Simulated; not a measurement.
**Field gradients of NaTaO₃ from run to run**

Cell of run 1: a Materials Project structure (computed, not necessarily an observed phase), atoms as given.

Space group Cmcm (No. 63); a = 7.7255, b = 7.8077, c = 7.8203 Å.

| site | Wyckoff | site symmetry | x | y | z |
| --- | --- | --- | --- | --- | --- |
| Na1 | 4c | m2m | 0.5000 | 0.5118 | 0.2500 |
| Na3 | 4c | m2m | 0.5000 | 0.0024 | 0.2500 |
| Ta | 8d | -1 | 0.2500 | 0.7500 | 0.5000 |
| O9 | 8g | ..m | 0.7084 | 0.7435 | 0.2500 |
| O13 | 8f | m.. | 0.5000 | 0.2916 | 0.0404 |
| O17 | 8e | 2.. | 0.2935 | 0.0000 | 0.5000 |

One atom of each set is listed; the run and its k-mesh use a cell of 20 atoms with edges of 5.49, 5.49, 7.82 Å.

All runs are DFT with the program (plane waves and PAW, scalar-relativistic unless spin–orbit coupling is named, Γ-centred meshes, Fermi–Dirac smearing where given) in this cell.

Run 1: PBE, atoms as given; 420 eV, 4×4×3 k-points, smearing 0.02 eV.
Run 2: r2SCAN, atoms as given; 500 eV, 4×4×3 k-points, smearing 0.02 eV.
Run 3: PBE with spin–orbit coupling, atoms as given; 420 eV, 4×4×3 k-points, smearing 0.02 eV.

(1) What does each run give, and what moves the gradients most?

Results:

(1) 

```json
{"run": "1", "Na1 V_zz (η)": "-0.99 (0.78)", "Ta V_zz (η)": "0.83 (0.70)", "O9 V_zz (η)": "1.54 (0.17)", "O13 V_zz (η)": "1.53 (0.35)", "O17 V_zz (η)": "1.46 (0.22)"}
{"run": "2", "Na1 V_zz (η)": "-1.07 (0.78)", "Ta V_zz (η)": "0.84 (0.76)", "O9 V_zz (η)": "1.74 (0.16)", "O13 V_zz (η)": "1.74 (0.35)", "O17 V_zz (η)": "1.66 (0.19)"}
{"run": "3", "Na1 V_zz (η)": "-0.99 (0.78)", "Ta V_zz (η)": "0.82 (0.69)", "O9 V_zz (η)": "1.61 (0.16)", "O13 V_zz (η)": "1.60 (0.33)", "O17 V_zz (η)": "1.53 (0.20)"}
```

V_zz in 10²¹ V/m²; 5 of the 6 sets of like atoms are followed. Against run 1, the gradient tensors on these sites move by at most 0.21 in run 2 (O13), 0.07 in run 3 (O17). Taken one at a time, the functional (r2SCAN with its higher cutoff) moves the tensors on these sites by up to 0.21 (largest principal value of the change, on O13), spin–orbit coupling by 0.07 (O17).

With these PAW files V_zz is typically within 2 to 3 % of all-electron values, but misses above 10 % occur on Ta.

Time and hardware: 3 timed runs behind this (inputs of 20 atoms) needed 32 s to 5.3 min of wall time each, on one thread of Arm Neoverse V1. Launch command: `dft run input.yaml --threads 1 --pin off --max-ram 3072MiB --backend cpu --events-out ev --progress --plain --runs-dir out`. The hosts were shared, and the program was a development build.
